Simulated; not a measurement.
TiPd under changes of volume

One of the cells (16.079 Å³/atom); the others are scaled copies at fixed shape and fractional positions:

```
Pd Ti
1.0
     3.18000    0.00000    0.00000
     0.00000    3.18000    0.00000
     0.00000    0.00000    3.18000
Pd Ti
1 1
Direct
  0.00000 0.00000 0.00000
  0.50000 0.50000 0.50000
```

| Property | Result |
| --- | --- |
| Program | unnamed code |
| Functional | HSE06 |
| Potentials or basis | built-in PAW |
| Cutoff | 420 eV (not typed: the program's choice for these potentials) |
| k mesh | 6 × 6 × 6 |
| Occupations | fermi-dirac, width 0.05 eV |
| Spin | no spin polarisation |

| volume (Å³/atom) | energy over the lowest point (meV/atom) | pressure (GPa) |
| --- | --- | --- |
| 15.114 | 12.64 | 7.0 |
| 15.436 | 2.52 | 3.1 |
| 15.757 | 0.00 | -0.4 |
| 16.079 | 3.75 | -3.4 |
| 16.400 | 12.81 | -6.1 |
| 16.722 | ? | ? |
| 17.043 | 46.41 | -10.7 |

Problem. What does the run at 16.722 Å³/atom give?

Solution. Energy over the lowest point 27.24 meV/atom; pressure -8.5 GPa.

Worked out: A Birch-Murnaghan fit of order 3 (a polynomial in V^(-2/3)) to the other rows has its minimum at 15.73 Å³/atom with B0 = V·E''(V) = 157 GPa and B' = 4.6. It gives 27.43 meV/atom at 16.722 Å³/atom, against the run's 27.24, and -dE/dV = -8.4 GPa, against -8.5.

Energies are extrapolated to zero smearing.

Caveats: the PAW data sets come from PBE, with cores solved anew for the run's functional, which leaves a small shift of forces and pressure; the thresholds are loose for stress.

Timing: 7 timed runs behind this (HSE06 single point; inputs of 2 atoms) needed 16 to 30 s of wall time each (median 23 s), on one NVIDIA H100 GPU, with 2 threads of AMD EPYC 7R13 (Zen 3). The hosts were shared with other jobs. The program was a development build.
